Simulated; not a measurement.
The system is CrBr2.

```xyz
3
Lattice="3.7447 -1.8311 0.0000 3.7447 1.8311 0.0000 -0.7268 0.0000 6.4659" Properties=species:S:1:pos:R:3 pbc="T T T"
Br    2.0956    0.0000    4.9579
Br    4.6669    0.0000    1.5080
Cr    0.0000    0.0000    0.0000
```

The cell is a database's computed one.

Base run:

| Item | Value |
| --- | --- |
| Program | unnamed code |
| Functional | PBEsol |
| Potentials or basis | built-in PAW |
| Cutoff | 420 eV (not typed: the program's choice for these potentials) |
| k mesh | 8 × 8 × 4 |
| Occupations | fermi-dirac, width 0.05 eV |
| Spin | collinear spin, ferromagnetic start |
| Starting moments | [0.0, 0.0, 3.0] μB |

Its results: band gap on the k mesh 0.40 eV, indirect (least direct gap 0.61 eV); pressure -2.4 GPa; net moment 4.00 μB per cell; site moments Br -0.02; Cr +3.50 μB; largest force 0.395 eV/Å.

Problem. The run is repeated on the same cell with these changes: hubbard terms from none to Cr d U = 6 eV; hubbard projectors from none to ortho-atomic (the default). What comes out?

Solution. Band gap on the k mesh 2.07 eV, indirect (least direct gap 2.28 eV); pressure 0.2 GPa; net moment 4.00 μB per cell; site moments Br -0.08; Cr +3.63 μB; largest force 0.146 eV/Å.

The U term pushes filled and empty states of the shell apart.

Caveats: this functional lacks dispersion, which binds the layers, so the pressure and a relaxed spacing across them are unreliable; the PAW data sets come from PBE, with cores solved anew for the run's functional, which leaves a small shift of forces and pressure; the density of states is complete only up to the lowest level of the last band computed; the magnetic or orbital state may not be the lowest (some runs).

A k mesh can miss the band edges.

Of two timed runs behind this (inputs of 3 atoms), the shorter needed 15 s of wall time and the longer 48 s, on 2 threads of Intel Xeon Platinum 8488C (Sapphire Rapids). Launch command: `dft run input.yaml --threads 2 --pin off --max-ram 5632MiB --backend cpu --events-out ev --progress --plain --runs-dir out`. The hosts were shared with other jobs. The program was a development build.
